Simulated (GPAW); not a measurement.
## PBE, r2SCAN against experiment: the band gap of 6 crystals

Computed band gap (eV) beside measured values. Gaps hold for the cell as given (a database cell, not always the measured one). They are the smaller of the mesh's gap and, where one was run, the band path's. Brackets give the space group and the cell's volume in Å³ per atom. Spin polarisation and spin-orbit coupling are off unless named.

- PBE: GPAW (GPAW PAW data sets (gpaw-data 1.2.1)); cutoffs 600 to 800 eV; k meshes of 288 to 2197 points
- r2SCAN: GPAW (GPAW PAW data sets (gpaw-data 1.2.1), made for PBE); cutoffs 600 to 800 eV; k meshes of 288 to 2197 points

| crystal | measured | T (K) | source | PBE | r2SCAN |
| --- | --- | --- | --- | --- | --- |
| SnO2 (P4_2/mnm, 6 atoms; 11.92) | 3.6 | - | [1] | 1.31 | 2.02 |
| C (Fd-3m; 5.67) | 5.5 | - | [2] | 4.13 | 4.34 |
| SiC (F-43m; 10.35) | 2.4 | - | [3] | 1.35 | 1.74 |
| BAs (F-43m; 13.63) | 2.02 | 300 | [4] | 1.18 | 1.37 |
| Si (Fd-3m; 20.16) | 1.1 | - | [5] | 0.58 | 0.78 |
| MgO (Fm-3m; 9.22) | 7.83 | - | [6] | 4.89 | 5.80 |

Measured values as reported or quoted in: [1] pmc:6679235, doi:10.3390/ma12142315. [2] arxiv:1902.02958. [3] pmc:7200658, doi:10.1038/s41598-020-64415-4. [4] arxiv:1911.04914. [5] arxiv:1111.5263. [6] arxiv:0908.1581. A dash under T means that the source gives none. Most values rest on one paper, and a large miss can be the paper's sample or method. Measured gaps of wide-gap crystals can be optical edges, which lie under the fundamental gap.

Problem. Rank the levels by their error against the measured values.

Solution. r2SCAN comes closest. Mean absolute errors: r2SCAN 1.07, PBE 1.50 eV; mean signed errors: PBE -1.50, r2SCAN -1.07 eV. The worst miss is PBE on MgO (-2.94 eV). PBE: semilocal functionals lack the derivative discontinuity, so their gaps mostly come out too small. r2SCAN: meta-GGAs mostly recover only part of the missing gap. The runs are for a static lattice, while the measurements hold temperature and zero-point motion. No column holds spin-orbit coupling, which bears on the band edges of BAs. Columns can differ in task within a row, which adds scatter of its own. Where several set-ups ran one level, the entry is one near their median; a run lay far from it for MgO.

Timing: 12 timed runs behind this needed 15 s to 17 min of wall time each (median 35 s), on one thread of various Arm Neoverse and Intel Xeon processors. For example: PBE band structure (5 runs, 2 atoms), 15 to 29 s each; r2SCAN band structure (5 runs, 2 atoms), 32 to 81 s each; PBE single point (6 atoms), 1.9 min. This isn't a like-for-like benchmark. The hosts were shared with other jobs.
